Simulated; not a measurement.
**Relaxing Sn₈S₈F**

The calculation used DFT PBE, scalar-relativistic, plane waves, PAW. Run with 420 eV cutoff, 3×3×2 k-mesh, shifted by half a step, Gaussian smearing of 0.02 eV, no spin polarisation.

What was changed: F interstitial, charge -1, atoms relaxed.

In a supercell of 17 atoms the defect feels its periodic images.

Spin polarisation was left out.

Command:

```bash
dft run input.yaml --threads 4 --pin off --max-ram 10240MiB --backend cpu --events-out ev --progress --plain --runs-dir out
```

Input:

```yaml
crystal:
  lattice:
    - [2.0586661475, 5.9156693486, -4.1205921476]
    - [2.0586661475, 5.9156693486, 4.1205921476]
    - [8.2346645898, 0.0, 0.0]
  atoms:
    - { symbol: Sn, position: [0.2535603981, 0.0035603981, 0.4357198009] }
    - { symbol: Sn, position: [0.7535603981, 0.5035603981, 0.4357198009] }
    - { symbol: Sn, position: [0.2535603981, 0.0035603981, 0.9357198009] }
    - { symbol: Sn, position: [0.7535603981, 0.5035603981, 0.9357198009] }
    - { symbol: Sn, position: [0.2464396019, 0.4964396019, 0.0642801991] }
    - { symbol: Sn, position: [0.7464396019, 0.9964396019, 0.0642801991] }
    - { symbol: Sn, position: [0.2464396019, 0.4964396019, 0.5642801991] }
    - { symbol: Sn, position: [0.7464396019, 0.9964396019, 0.5642801991] }
    - { symbol: S, position: [0.473304358, 0.223304358, 0.325847821] }
    - { symbol: S, position: [0.973304358, 0.723304358, 0.325847821] }
    - { symbol: S, position: [0.473304358, 0.223304358, 0.825847821] }
    - { symbol: S, position: [0.973304358, 0.723304358, 0.825847821] }
    - { symbol: S, position: [0.026695642, 0.276695642, 0.174152179] }
    - { symbol: S, position: [0.526695642, 0.776695642, 0.174152179] }
    - { symbol: S, position: [0.026695642, 0.276695642, 0.674152179] }
    - { symbol: S, position: [0.526695642, 0.776695642, 0.674152179] }
    - { symbol: F, position: [0.8667707592, 0.6227907907, 0.1317441492] }
total_charge: -1
basis:
  ecutwfc: 420
  xc_grid: 2
kpoints:
  mp_grid: { grid: [3, 3, 2], shift: [0.0, 0.0, 0.5] }
hamiltonian:
  xc: pbe
scf:
  occupations: { method: gaussian, width: 0.02 }
output:
  forces: true
  stress: false
  eigenvalues: true
  write_density: true
  write_potential: true
  elf: true
  volumetric_format: npy
relax:
  adjacent_minimum: "off"
  f_tol: 0.02
  max_steps: 60
```

F is the free energy.

Steps:

```
step F − F(1) (eV) largest force component (eV/Å)
   1         0.0000                           2.426
   2        -1.2682                           0.807
   3        -1.5771                           0.195
   4        -1.6000                           0.097
   5        -1.6072                           0.039
   6        -1.6081                           0.015
```

Relaxed structure:

```yaml
crystal:
  lattice:
    - [2.05867, 5.91567, -4.12059]
    - [2.05867, 5.91567, 4.12059]
    - [8.23466, 0.00000, 0.00000]
  atoms:
    - { symbol: Sn, position: [0.24755, 0.99795, 0.43088] }
    - { symbol: Sn, position: [0.76884, 0.51899, 0.43803] }
    - { symbol: Sn, position: [0.23983, 0.99013, 0.94932] }
    - { symbol: Sn, position: [0.76882, 0.51905, 0.92010] }
    - { symbol: Sn, position: [0.23798, 0.47256, 0.07067] }
    - { symbol: Sn, position: [0.72281, 0.98756, 0.07071] }
    - { symbol: Sn, position: [0.25046, 0.50887, 0.56065] }
    - { symbol: Sn, position: [0.75855, 0.00072, 0.56067] }
    - { symbol: S, position: [0.46775, 0.21832, 0.32025] }
    - { symbol: S, position: [0.99276, 0.74328, 0.34986] }
    - { symbol: S, position: [0.46523, 0.21568, 0.83914] }
    - { symbol: S, position: [0.98982, 0.74045, 0.78676] }
    - { symbol: S, position: [0.03885, 0.22774, 0.18183] }
    - { symbol: S, position: [0.47704, 0.78939, 0.18188] }
    - { symbol: S, position: [0.02366, 0.29193, 0.67194] }
    - { symbol: S, position: [0.54138, 0.77416, 0.67193] }
    - { symbol: F, position: [0.87544, 0.62601, 0.12714] }
```

The run converged. The run took 92 s on 4 threads of Intel(R) Xeon(R) Platinum 8259CL CPU @ 2.50GHz (Skylake/Cascade Lake) (shared host), peak memory 1.3 GiB.